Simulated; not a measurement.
**NMR crystallography of Na2BeH4: given against relaxed positions**

Start: a Materials Project structure (computed, not necessarily an observed phase), atoms as given.

Space group P2_1/m (No. 11); a = 5.0056, b = 4.9398, c = 6.6863 Å, β = 100.78°.

| site | Wyckoff | site symmetry | x | y | z |
| --- | --- | --- | --- | --- | --- |
| Na1 | 2e | m | 0.7227 | 0.7500 | 0.0294 |
| Na3 | 2e | m | 0.2539 | 0.2500 | 0.4665 |
| Be | 2e | m | 0.2793 | 0.7500 | 0.2176 |
| H7 | 2e | m | 0.9330 | 0.2500 | 0.6627 |
| H8 | 2e | m | 0.8229 | 0.2500 | 0.9977 |
| H9 | 4f | 1 | 0.5466 | 0.4803 | 0.7360 |

One atom of each set is listed.

The numbers come from a DFT calculation (PBE, plane waves and PAW, scalar-relativistic, 420 eV cutoff, Γ-centred 6×6×4 k-points, Fermi–Dirac smearing 0.02 eV).

The largest force at the start is 0.037 eV/Å. Relaxing the ions at fixed cell moves them by 0.023 Å at most (atom 3, Na) and 0.016 Å rms. End positions:

Na1 (0.7249, 0.7500, 0.0289)
Na3 (0.2498, 0.2500, 0.4643)
Be (0.2821, 0.7500, 0.2192)
H7 (0.9300, 0.2500, 0.6609)
H8 (0.8209, 0.2500, 0.9961)
H9 (0.5440, 0.4805, 0.7349)

```json
{"site": "Na1", "moved (Å)": "0.012", "first shell before": "9 H at 2.32–2.70 Å", "first shell after": "9 H at 2.31–2.71 Å", "V_zz before (10²¹ V/m²)": "-0.34", "η before": "0.72"}
{"site": "Na3", "moved (Å)": "0.023", "first shell before": "7 H at 2.26–2.72 Å", "first shell after": "7 H at 2.25–2.71 Å", "V_zz before (10²¹ V/m²)": "0.57", "η before": "0.87"}
{"site": "Be", "moved (Å)": "0.016", "first shell before": "4 H at 1.43–1.45 Å", "first shell after": "4 H at 1.43–1.45 Å", "V_zz before (10²¹ V/m²)": "0.068", "η before": "1.00"}
{"site": "H7", "moved (Å)": "0.017", "first shell before": "1 Be at 1.45 Å", "first shell after": "1 Be at 1.45 Å", "V_zz before (10²¹ V/m²)": "0.92", "η before": "0.05"}
{"site": "H8", "moved (Å)": "0.013", "first shell before": "1 Be at 1.43 Å", "first shell after": "1 Be at 1.44 Å", "V_zz before (10²¹ V/m²)": "0.76", "η before": "0.08"}
{"site": "H9", "moved (Å)": "0.014", "first shell before": "1 Be at 1.43 Å", "first shell after": "1 Be at 1.43 Å", "V_zz before (10²¹ V/m²)": "0.74", "η before": "0.01"}
```

(1) What are V_zz and η after the relaxation?

Answers

(1) 

| site | V_zz after | η after | change of V_zz |
| --- | --- | --- | --- |
| Na1 | -0.34 | 0.82 | 0.00 |
| Na3 | 0.58 | 0.78 | +0.01 |
| Be | 0.072 | 0.72 | 0.00 |
| H7 | 0.92 | 0.04 | 0.00 |
| H8 | 0.76 | 0.08 | 0.00 |
| H9 | 0.74 | 0.01 | 0.00 |

No V_zz moves by more than 0.02. In per cent, |V_zz| changes by +3 on Na, 0 on H (all sites that start above 0.5).

Time and hardware: of two timed runs behind this (inputs of 14 atoms), the shorter took 27 s of wall time and the longer 50 s, on one thread of Arm Neoverse V1. Launch command: `dft run input.yaml --threads 1 --pin off --max-ram 2560MiB --backend cpu --events-out ev --progress --plain --runs-dir out`. The hosts were shared with other jobs. The program was a development build.
